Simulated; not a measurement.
Crystal: AgPt3.

```
Pt Ag
1.0
     3.90000    0.00000    0.00000
     0.00000    3.90000    0.00000
     0.00000    0.00000    3.90000
Pt Ag
3 1
Direct
  0.50000 0.50000 0.00000
  0.50000 0.00000 0.50000
  0.00000 0.50000 0.50000
  0.00000 0.00000 0.00000
```

Base run:

* Program: an electronic-structure code
* Functional: PBEsol
* Potentials or basis: all-electron LAPW, scalar-relativistic
* Cutoff: 254 eV
* Density cutoff: 1016 eV
* Basis error allowed: 0.002 eV/atom
* k mesh: 7 × 7 × 7
* Occupations: fermi-dirac, width 0.05 eV
* Spin: no spin polarisation

Its results: pressure 7.9 GPa.

Q: The run is repeated on the same cell with these changes: functional from PBEsol to r2SCAN. What comes out?

A: Pressure 13.2 GPa.

Not every run made on this cell is shown here.

Wall time of the runs with 4 atoms in the input: PBEsol band structure, 53 s; r2SCAN band structure, 58 s. They ran on 2 threads of Arm Neoverse V1. Each time covers all that its run computed. The hosts were shared, and the program was a development build.
